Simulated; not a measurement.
## NiHg: all-electron results

```
Ni Hg
1.0
     2.98500    0.00000    0.00000
     0.00000    2.98500    0.00000
     0.00000    0.00000    3.14000
Ni Hg
1 1
Direct
  0.50000 0.50000 0.50000
  0.00000 0.00000 0.00000
```

Atom numbers follow the list: Ni1, Hg2.

The cell comes from COD entry 7221171, which wasn't checked; take it as a given geometry.

No spin–orbit coupling, which matters for the heavy atoms here.

Methods: DFT, PBE, all-electron LAPW, scalar-relativistic; DFT, PBE, PAW with the program's default frozen-core files, scalar-relativistic.

For LAPW: a Γ-centred 11×11×11 k mesh, Fermi–Dirac smearing of 0.05 eV, basis error target 0.25 meV/atom, spin-polarised from start moments Ni1 1.5 μB (the moments died away, and the run ended non-magnetic). PAW takes a cutoff of 420 eV at this cell. The runs share mesh, smearing and spin set-up. Values come from LAPW unless marked.

- Pressure at this cell: 18.19 GPa
- Band gap: none: bands cross the Fermi level, a metal
- Stress xx, yy, zz (compression positive): 18.44, 18.44, 17.70 GPa
- Density of states at the Fermi level (0.2 eV bin): 1.18 states/eV per cell
- Löwdin charges (with 0.67 e of the cell spilling out of the atomic basis, so their sizes and signs hang on that basis): Ni1 -0.08, Hg2 0.75 e
- Bader charges (from the PAW run): Ni1 +0.15, Hg2 -0.15 e
- Volume per atom: 13.99 Å³

Cost: of two timed runs behind this (inputs of 2 atoms), the shorter took 24 s of wall time and the longer 2.6 min, on one thread of Intel Xeon Platinum 8559C (Emerald Rapids). Launch command: `dft run input.yaml --threads 1 --pin off --max-ram 3072MiB --backend cpu --events-out ev --progress --plain --runs-dir out`. The hosts were shared with other jobs. The program was a development build.
